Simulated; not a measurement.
A crystal relaxed with r2SCAN+rVV10 in a PAW code has space group C2/m (No. 12) and a = 5.945 Å, b = 10.297 Å, c = 6.756 Å, β = 106.9°.

```csv
atom,site,x,y,z
Zn,4g,0.5000,0.8326,0.0000
P,4i,0.9434,0.0000,0.8302
Xx,8j,0.7526,0.1655,0.7526
Xx,4i,0.7504,0.0000,0.2463
```

With r2SCAN the valence top lies at k = (1/3, 1/3, 0.391) and the conduction bottom at Γ, 2.53 eV higher; the smallest vertical gap, at k = (1/3, 1/3, -1/2), is 2.87 eV. HSE06 gives an indirect gap of 3.18 eV, from k = (1/3, 1/3, 0.391) to Γ; the least direct gap is 3.57 eV at k = (1/3, 1/3, 0.391). The PBE0 gap is indirect, 3.87 eV (k = (1/3, 1/3, 0.391) to Γ), below the direct gap of 4.27 eV at k = (1/3, 1/3, 1/4). Meshes: r2SCAN 6×6×4, HSE06 4×4×2, PBE0 4×4×2.

**Question.** Which element is Xx?
A. Se
B. S
C. Te
D. O

**Answer.** B. Xx is S: a 10-atom cell of ZnPS3 (C2/m) from a materials database. Zn is surrounded by 6 S at 2.55 Å; P is surrounded by 3 S at 2.03 Å and 1 P at 2.19 Å; S is surrounded by 1 P at 2.03 Å and 2 Zn at 2.55 Å.

The values are computed, spin-unpolarised, and not measurements.

Where an edge lies off the special points, it is a point of the mesh or the k point where a search put PBE's edge or least direct gap, reused for the other functionals, whose own edges may lie a little apart.

Coordinates of k points refer to the reciprocal vectors of the primitive cell of the runs.

The meshes of the hybrids are coarse, so their gaps aren't converged to the digits shown.

Run times: 7 timed runs behind this (inputs of 10 atoms) needed 9.3 s to 2.3 min of wall time each (median 47 s), on 4 threads of Arm Neoverse V1. For example: PBE band structure, 12 s; r2SCAN single point, 19 s; HSE06 single point, 2.2 min; r2SCAN+rVV10 relaxation, 2.2 min; PBE0 single point, 2.3 min. The times give a sense of scale, and aren't a controlled comparison. The hosts were shared, and the program was a development build.
